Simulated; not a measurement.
**Is this TePtSe stable against decomposition?**

Level of theory: DFT PBE, scalar-relativistic, plane waves, PAW. All cells share a 420 eV cutoff and Γ-centred k meshes spaced at most about 0.3 Å⁻¹ (about 0.25 or finer for metals, 2π included). No spin polarisation.

The zero of energy is the elements' standard structures at the same level; no fitted shifts are applied.

All energies are static (0 K, no zero-point motion). The k mesh leaves some 4 meV/atom of noise in the energy of each metallic cell. Weakly bound directions are ill-defined at this level, which has no dispersion term (TePtSe P3m1, PtSe2 P-3m1, Te2Pt P-3m1). Spin–orbit coupling, which can matter for Pt and Te, is left out. The reference forms of Se and Te are held partly by dispersion forces, which this level lacks.

The competitors are the elements and 12 reference phases of this chemical system (from databases or known types, among them Pt5Se4, PtSe, PtSe2, Te2Pt, Te3Pt2, Te3Se, Te4Pt3, TePt), relaxed at the same level; other known phases may be missing.

The candidate was reached from: a relaxed cell, shaken at random and relaxed again.

```xyz
3
Lattice="3.9514 0.0000 0.0000 -1.9757 3.4220 0.0000 0.0000 0.0000 5.2386" Properties=species:S:1:pos:R:3 pbc="T T T"
Te    0.0000    0.0000    1.3467
Pt    0.0000    2.2814    5.1947
Se    1.9757    1.1407    3.9357
```

Problem. Into what would it decompose?

Solution. Its formation energy is -0.373 eV/atom. The lowest competing mixture at this composition is this:

```
phase      space group             source  share of atoms  ΔE_f (eV/atom)
PtSe2  P-3m1 (No. 164)  Materials Project          0.5000          -0.398
Te2Pt  P-3m1 (No. 164)                COD          0.5000          -0.388
```

The mixture lies at -0.393 eV/atom, and the candidate lies 20 meV/atom above it. The same end was reached from a Materials Project cell. That margin is within the range where metastable phases are often made. Checks: phonons real on a 2×2×1 q mesh, imaginary between its points (to 17i cm⁻¹, which can come from the interpolation).
